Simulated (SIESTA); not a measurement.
ZnCdTe:

```
Te Cd Zn
1.0
     3.61040   -3.65713    0.00000
     3.61040    3.65713    0.00000
    -3.11474    0.00000    6.11573
Te Cd Zn
2 2 2
Cartesian
  3.6108 -0.8847 4.7604
  5.1682 0.8847 1.7026
  0.7985 -0.5709 3.5427
  2.3559 0.5709 0.4848
  1.0556 1.9558 2.3994
  -0.5018 -1.9558 5.4573
```

The cell comes from a database or a generator and needn't be the stable form of this composition.

| Quantity | Value |
| --- | --- |
| Program | SIESTA 5.4.2 |
| Task | single point |
| Functional | PBEsol |
| Potentials or basis | PseudoDojo 0.4 standard (PBEsol files) |
| Basis | DZP (energy shift 0.003 Ry; two zetas on semicore shells) |
| Grid cutoff | 800 Ry |
| Energy shift | 0.003 Ry |
| k mesh | 6 × 6 × 5 |
| Occupations | fermi-dirac, width 0.05 eV |
| Spin | no spin polarisation |

On this cell: pressure -3.5 GPa; largest force 0.132 eV/Å; band gap on the k mesh none (metal or under the smearing width).

The same run follows on a disturbed copy (atoms moved at random, drawn with an rms of 0.05 Å):

```
Te Cd Zn
1.0
     3.61040   -3.65713    0.00000
     3.61040    3.65713    0.00000
    -3.11474    0.00000    6.11573
Te Cd Zn
2 2 2
Direct
  0.95980 0.71796 0.77509
  0.71643 0.95570 0.27644
  0.43021 0.27370 0.58157
  0.28637 0.43942 0.07842
  0.04222 0.59179 0.39649
  0.57878 0.04648 0.89723
```

**Question.** What does the disturbed cell give?

**Answer.** The energy (extrapolated to zero smearing) moves by +7.0 meV/atom; pressure -3.3 GPa; largest force 0.586 eV/Å; band gap on the k mesh none (metal or under the smearing width).

Forces in eV/Å, atoms in the order of the input:
```
Te  -0.194  0.156  0.270
Te   0.002  0.132  0.149
Cd   0.167 -0.018 -0.012
Cd  -0.064  0.236  0.157
Zn   0.075 -0.492 -0.310
Zn   0.014 -0.015 -0.250
```

Stress tensor (GPa, compression positive):
```
-3.64  0.34  0.03
 0.34 -2.94 -0.18
 0.03 -0.18 -3.22
```

Caveats: short orbitals over semicore shells can move pressures by several GPa; the valence orbitals were made in a potential fitted to the semicore shell under them, which widens gaps by tenths of an eV or more; the basis of atomic orbitals isn't converged, which shifts pressures, moduli and gaps.

Of two timed runs behind this (PBEsol single point; inputs of 6 atoms), the shorter took 83 s of wall time and the longer 90 s, on one thread of Arm Neoverse V2. Launch command of the longer: `siesta ZnCdTe.fdf > ZnCdTe.out 2>&1`. The hosts were shared, so the times are rough.
